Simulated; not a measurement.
Input of a run:

Contents of input.yaml:

```yaml
crystal:
  lattice:
    - [2.34185, -1.7113, 0.0]
    - [2.34185, 1.7113, 0.0]
    - [-0.8500274268, 0.0, 5.0578693947]
  atoms:
    - { symbol: Cu, position: [0.5, 0.0, 0.5] }
    - { symbol: Cu, position: [0.0, 0.5, 0.0] }
    - { symbol: O, position: [0.4184, 0.5816, 0.75] }
    - { symbol: O, position: [0.5816, 0.4184, 0.25] }
hamiltonian:
  xc: pbe
  pseudopotentials: { kind: paw }
kpoints:
  mp_grid: { grid: [10, 10, 5] }
scf:
  occupations: { method: fermi_dirac, width: 0.05 }
basis:
  ecutwfc: "800 eV"
output:
  forces: true
  stress: true
  eigenvalues: true
```

Potentials or basis: built-in PAW.

The run is started by

```sh
$ dft run input.yaml --threads 2 --pin off --max-ram 5120MiB --backend cpu --events-out ev --progress --plain --runs-dir out
```

Problem. Predict the pressure.

Solution. 5.7 GPa.

Problem. What does it give for the band gap on the k mesh?

Solution. None (metal or under the smearing width).

Problem. Estimate the largest force.

Solution. 0.261 eV/Å.

Forces in eV/Å, atoms in the order of the input:
```
Cu   0.000  0.000  0.000
Cu   0.000  0.000  0.000
O    0.000 -0.261  0.000
O    0.000  0.261  0.000
```

Caveat: the run has no spin polarisation; semilocal functionals often make such compounds metallic where correlation or magnetic order opens a gap, which also shifts bond lengths. With open d or f shells a metallic result of PBE can be an artefact of self-interaction; +U or a hybrid may open a gap.

The PBE single point behind this (4 atoms in its input) took 10 s of wall time on 2 threads of Arm Neoverse V1, with a peak memory of 0.57 GiB. The host was shared, and the program was a development build.
